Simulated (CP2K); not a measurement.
ZrO2:

```
Zr O
1.0
     5.14870    0.00000    0.00000
     0.00000    5.20230    0.00000
    -0.84776    0.00000    5.25516
Zr O
4 8
Cartesian
  0.8210 2.3946 3.7259
  3.0560 4.9958 4.1568
  3.4799 2.8077 1.5293
  1.2449 0.2065 1.0983
  -0.3601 0.8766 4.4474
  4.2372 3.4777 3.4353
  4.6611 4.3257 0.8077
  0.0637 1.7246 1.8199
  1.4816 3.8710 5.1459
  2.3954 1.2699 2.7369
  2.8193 1.3313 0.1093
  1.9055 3.9324 2.5183
```

Base run:

```yaml
Program: CP2K 2026.2
Functional: PBE
Potentials_or_basis: POTENTIAL_UZH Zr GTH-PBE-q12, O GTH-PBE-q6; DZVP-MOLOPT-PBE-GTH basis
Density_cutoff: 11565 eV
k_mesh: 4 × 4 × 4
Occupations: fermi-dirac, width 0.05 eV
Spin: no spin polarisation
```

Its results: band gap on the k mesh 3.65 eV, indirect (least direct gap 3.72 eV); pressure 7.2 GPa; largest force 0.165 eV/Å.

The run is repeated on the same cell with these changes: functional from PBE to BLYP. What comes out?

Band gap on the k mesh 3.68 eV, indirect (least direct gap 3.75 eV); pressure 13.5 GPa; largest force 0.178 eV/Å.

BLYP binds less tightly than PBE, so the same cell stands under more pressure.

Caveats: the basis of atomic orbitals isn't converged, which shifts pressures, moduli and gaps; the potentials were made for another functional, which shifts forces and pressure (some runs).

A k mesh can miss the band edges.

Of two timed runs behind this (inputs of 12 atoms), the shorter took 2.9 min of wall time and the longer 3 min, on one thread of Arm Neoverse V2. Launch command: `OMP_NUM_THREADS=1 cp2k.psmp -i zro2_charges.inp -o zro2_charges.out`. The hosts were shared with other jobs.
